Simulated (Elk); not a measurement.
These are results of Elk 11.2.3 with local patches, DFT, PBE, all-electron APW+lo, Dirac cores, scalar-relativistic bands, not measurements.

Fixed geometries (conventional cell, sites, source; prototypes and MP cells may be hypothetical) and settings:

YbBi2ClO4: P4/mmm, a = 3.83 Å, b = 3.83 Å, c = 8.86 Å, α = 90.00°, β = 90.00°, γ = 90.00°; Yb 1a (0.000 0.000 0.000), Bi 2h (0.500 0.500 0.719), Cl 1b (0.000 0.000 0.500), O 4i (0.500 0.000 0.847); COD 1526506, reported; 7×7×3 k mesh, smearing 0.054 eV, no spin
CdO: Fm-3m, a = 4.72 Å, b = 4.72 Å, c = 4.72 Å, α = 90.00°, β = 90.00°, γ = 90.00°; Cd 4a (0.000 0.000 0.000), O 4b (0.500 0.000 0.000); MP-relaxed cell mp-1132; 11×11×11 k mesh, smearing 0.054 eV, no spin
CeO: Fm-3m, a = 4.97 Å, b = 4.97 Å, c = 4.97 Å, α = 90.00°, β = 90.00°, γ = 90.00°; Ce 4a (0.000 0.000 0.000), O 4b (0.500 0.000 0.000); MP-relaxed cell mp-10688; 10×10×10 k mesh, smearing 0.027 eV, no spin
YbO: Fm-3m, a = 4.75 Å, b = 4.75 Å, c = 4.75 Å, α = 90.00°, β = 90.00°, γ = 90.00°; Yb 4a (0.000 0.000 0.000), O 4b (0.500 0.000 0.000); MP-relaxed cell mp-1216; 10×10×10 k mesh, smearing 0.027 eV, no spin
PaO: Fm-3m, a = 4.92 Å, b = 4.92 Å, c = 4.92 Å, α = 90.00°, β = 90.00°, γ = 90.00°; Pa 4b (0.500 0.000 0.000), O 4a (0.000 0.000 0.000); COD 1537781, reported; 10×10×10 k mesh, smearing 0.014 eV, no spin

Semilocal functionals without a Hubbard term describe localised f shells poorly; where the shell is localised, the real material differs.

No spin–orbit coupling, which matters for the heavy atoms here.

The table gives the O 1s Kohn–Sham level below the Fermi level.

```csv
compound,level,sphere charge
YbBi2ClO4 (P4/mmm),504.80 eV,7.18 e in 1.61 bohr
CdO (Fm-3m),504.89 eV,7.27 e in 1.67 bohr
CeO (Fm-3m),507.57 eV,7.40 e in 1.69 bohr
YbO (Fm-3m),507.56 eV,7.18 e in 1.61 bohr
PaO (Fm-3m),508.87 eV,7.16 e in 1.60 bohr
```

Time and hardware: 5 timed runs behind this (inputs of 2 to 8 atoms) took 30 s to 12 min of wall time each (median 66 s), on 1 to 2 threads (processor not recorded).
